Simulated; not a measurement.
**ZrS at several levels of theory**

One geometry, relaxed with PBE, and single points on it; plane waves with PAW potentials, scalar-relativistic unless the row names spin-orbit coupling. No spin polarisation. Meshes are on the primitive cell of 2 atoms. Gaps are the least over mesh and band path; pressure is positive in compression. Smearing is Gaussian, 0.10 eV.

```cif
data_structure
_symmetry_space_group_name_H-M 'Fm-3m'
_symmetry_Int_Tables_number 225
_cell_length_a 5.2285
_cell_length_b 5.2285
_cell_length_c 5.2285
_cell_angle_alpha 90.000
_cell_angle_beta 90.000
_cell_angle_gamma 90.000
_cell_volume 142.93
loop_
_atom_site_label
_atom_site_type_symbol
_atom_site_symmetry_multiplicity
_atom_site_Wyckoff_symbol
_atom_site_fract_x
_atom_site_fract_y
_atom_site_fract_z
_atom_site_occupancy
Zr1 Zr 4 a 0.00000 0.00000 0.00000 1
S1 S 4 b 0.50000 0.00000 0.00000 1
```

| level | cutoff (eV) | k mesh | gap (eV) | pressure (GPa) | rough cost with bands (core-min) |
| --- | --- | --- | --- | --- | --- |
| PBE | 420 | 14×14×14 | 0 | 0.0 | 0.3 |

**Question.** What do r2SCAN, PBE with spin-orbit coupling, PBEsol give on the same cell?

**Answer.**
```json
{"level": "r2SCAN", "cutoff (eV)": "500", "k mesh": "14×14×14", "gap (eV)": "0", "pressure (GPa)": "-0.3", "rough cost with bands (core-min)": "0.5"}
{"level": "PBE with spin-orbit coupling", "cutoff (eV)": "420", "k mesh": "14×14×14", "gap (eV)": "0", "pressure (GPa)": "0.0", "rough cost with bands (core-min)": "0.7"}
{"level": "PBEsol", "cutoff (eV)": "420", "k mesh": "14×14×14", "gap (eV)": "0", "pressure (GPa)": "-4.9", "rough cost with bands (core-min)": "0.3"}
```

Hardware for the timed runs behind this: one thread of Arm Neoverse V1. The hosts were shared, and the program was a development build.
